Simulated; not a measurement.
# ZrOs under pressure: fit and missing row

ZrOs, Pm-3m, a = 3.247 Å. The structure is a COD entry; whether it is the stable form wasn't checked. The program: PBEsol, PAW, 420 eV, Γ-centred 14×14×14 mesh on 2 atoms, Gaussian smearing 0.10 eV; no spin polarisation. Cell and atoms are relaxed at each pressure, and no other structure is tried, so the rows at high pressure may lie past a change of phase.

| V (Å³/atom) | P (GPa) |
| --- | --- |
| 14.250 | 59.98 |
| 15.382 | 30.00 |
| ? | 15.00 |
| 16.566 | 8.00 |
| 16.903 | 2.99 |
| 17.121 | 0.00 |
| 17.355 | -3.00 |

Q: Take V0 = 17.121 Å³/atom, fit the third-order Birch–Murnaghan form to the other rows, and predict the missing volume.

A: With the Eulerian strain f = ½[(V0/V)^(2/3) − 1] and y = P/[3f(1 + 2f)^(5/2)], the form is the line y = B0 + 1.5 B0 (B0′ − 4) f. Rows (f, y): 0.06508, 226.2; 0.03701, 226.0; 0.01111, 227.2; 0.00429, 227.4; -0.00450, 227.3. Means f = 0.02260, y = 226.82; Σ(Δf)² = 0.003214, ΣΔfΔy = -0.06615; the slope is their ratio. y = 227.3 − 20.58 f GPa, so B0 = 227.3 GPa and B0′ = 4 + 2 × (-20.58)/(3 × 227.3) = 3.94. P = 15.00 GPa is met at f = 0.01998 (y = 226.89), so V = V0 (1 + 2f)^(−3/2) = 16.144 Å³/atom. The run gave 16.144 Å³/atom, the same to the digits shown.

Spin–orbit coupling is left out, which can shift energies with elements as heavy as these.

Timing: 7 of the runs behind this (inputs of 2 atoms) took 14 to 23 s of wall time each (median 16 s), on one thread of Arm Neoverse V1 or Arm Neoverse V2. Of these: PBEsol cell relaxation, 22 s. Launch command: `dft run input.yaml --threads 1 --pin off --max-ram 2560MiB --backend cpu --events-out ev --progress --plain --runs-dir out`. The hosts were shared with other jobs. The program was a development build.
